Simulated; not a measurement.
Input and command of a calculation (plane waves; scalar-relativistic PAW potentials unless the input names others):

```yaml
crystal:
  lattice:
    - [3.3847455471, 0.0, 0.0]
    - [-1.6923727736, 2.9312756292, 0.0]
    - [0.0, 0.0, 13.2863567694]
  atoms:
    - { symbol: Te, position: [0.3333333333, 0.6666666667, 0.6920213084] }
    - { symbol: Te, position: [0.3333333333, 0.6666666667, 0.4099765524] }
    - { symbol: W, position: [0.3333333333, 0.6666666667, 0.0508690319] }
    - { symbol: W, position: [0.6666666667, 0.3333333333, 0.5510004725] }
    - { symbol: Se, position: [0.6666666667, 0.3333333333, -0.0730711573] }
    - { symbol: Se, position: [0.6666666667, 0.3333333333, 0.1748077921] }
basis:
  ecutwfc: 420
kpoints:
  mp_grid: { grid: [12, 12, 2] }
hamiltonian:
  xc: pbe
  dispersion: d3bj
scf:
  occupations: { method: gaussian, width: 0.005 }
output:
  forces: true
  eigenvalues: true
  stress: true
```

```bash
dft run input.yaml --threads 4 --pin off --max-ram 9216MiB --backend cpu --events-out ev --progress --plain --runs-dir out
```

Abridged log:
```
Basis set: ecut = 420 eV, 2589 PW (Γ), exchange–correlation on 48×48×180 points (8 copies of the dense FFT grid, shifted against one another)
Bands: 56, of which v1, the nominal top of the filled ones, is band 46 counted from 1 (45 counted from 0)
Symmetry: 6 space group operations
k-points: 38 of 288 (time reversal used)
SCF iter   1: F=—  HF=-45672.358715 eV  |F-HF|=—  |Δ(HF+E_count)|=         —  Δρ=4.96e-3  dr2=1.75e-1  ethr=1.77e-3  ⟨swp⟩=6.6  Hψ=8110  notcnv=0  defer=1
SCF iter   2: F=—  HF=-45672.344926 eV  |F-HF|=—  |Δ(HF+E_count)|=   1.38e-2  Δρ=3.23e-3  dr2=3.66e-2  ethr=1.91e-4  ⟨swp⟩=2.4  Hψ=2758  notcnv=0  defer=88
SCF iter   3: F=—  HF=-45672.340257 eV  |F-HF|=—  |Δ(HF+E_count)|=   4.67e-3  Δρ=1.37e-3  dr2=1.61e-2  ethr=3.98e-5  ⟨swp⟩=2.3  Hψ=2803  notcnv=0  defer=58
automatic band count: iteration 3 solves 55 bands in place of 56: the levels show a gap, and the empty bands left out lie too high to hold charge; the band table lists the bands solved (type scf.n_extra_bands for more)
SCF iter   4: F=—  HF=-45672.338185 eV  |F-HF|=—  |Δ(HF+E_count)|=   2.07e-3  Δρ=5.13e-4  dr2=7.22e-4  ethr=1.75e-5  ⟨swp⟩=2.6  Hψ=2706  notcnv=0  defer=58
SCF iter   5: F=—  HF=-45672.338110 eV  |F-HF|=—  |Δ(HF+E_count)|=   7.52e-5  Δρ=2.32e-4  dr2=1.20e-4  ethr=7.85e-7  ⟨swp⟩=2.1  Hψ=3714  notcnv=0  defer=85
SCF iter   6: F=—  HF=-45672.338106 eV  |F-HF|=—  |Δ(HF+E_count)|=   4.00e-6  Δρ=7.77e-5  dr2=1.16e-5  ethr=1.30e-7  ⟨swp⟩=2.0  Hψ=3574  notcnv=0  defer=48
automatic band count: iteration 6 solves 54 bands in place of 55: the levels show a gap, and the empty bands left out lie too high to hold charge; the band table lists the bands solved (type scf.n_extra_bands for more)
SCF iter   7: F=—  HF=-45672.338126 eV  |F-HF|=—  |Δ(HF+E_count)|=   1.99e-5  Δρ=3.44e-5  dr2=3.22e-6  ethr=1.26e-8  ⟨swp⟩=2.0  Hψ=2710  notcnv=0  defer=48
SCF iter   8: F=—  HF=-45672.338126 eV  |F-HF|=—  |Δ(HF+E_count)|=   2.51e-7  Δρ=1.06e-5  dr2=2.11e-7  ethr=3.49e-9  ⟨swp⟩=2.0  Hψ=3651  notcnv=0  defer=48
SCF iter   9: F=-45672.338126 eV  HF=-45672.338126 eV  |F-HF|=2.63e-8  |Δ(HF+E_count)|=   1.54e-7  Δρ=3.99e-6  dr2=2.31e-8  ethr=1.09e-10  ⟨swp⟩=7.0  Hψ=7843  notcnv=0
SCF 1 converged in 9 iterations: F = -45672.338126 eV  dr2 = 2.31e-8
SCF converged after 9 iterations
Free energy (F): -45672.338126 eV
Harris-Foulkes:  -45672.338126 eV  (|F-HF|=2.63e-8)
Internal energy: -45672.338126 eV  (E = F + TS)
E sigma→0 (E₀):  -45672.338126 eV
Fermi energy:    13.911135 eV
  E_disp       = -3.085038  (pairwise vdW)
--- Forces (eV/Å), atoms counted from 1 ---
  atom   1  Te     0.00000000     0.00000000    -0.00147377
  atom   2  Te     0.00000000     0.00000000     0.00006793
  atom   3  W      0.00000000     0.00000000     0.00042428
  atom   4  W      0.00000000     0.00000000    -0.00091775
  atom   5  Se     0.00000000     0.00000000     0.00037812
  atom   6  Se     0.00000000     0.00000000     0.00152021
--- Stress (GPa, compression-positive) ---
       -0.008845       0.000000       0.000000
        0.000000      -0.008845       0.000000
        0.000000       0.000000      -0.021548
  P = ⅓ Tr σ = -0.0131 GPa (-0.131 kbar)
```

Apart from outputs, empty bands and the relaxation, which only the reference makes, the input differs from a reference run on usual settings in scf.occupations.width: 0.02 → 0.005. The reference, at the same geometry, ended its own course with pressure -0.01 GPa, largest force 0.002 eV/Å, gap on the mesh 0.73 eV. This run converged in 9 SCF iterations with an energy at zero smearing within 0.01 meV/atom of the reference's, pressure -0.01 GPa, largest force 0.002 eV/Å, gap on the mesh 0.73 eV.

Time: 7.2 s on 4 threads of Arm Neoverse V1, with other jobs on the host, peak memory 0.58 GiB.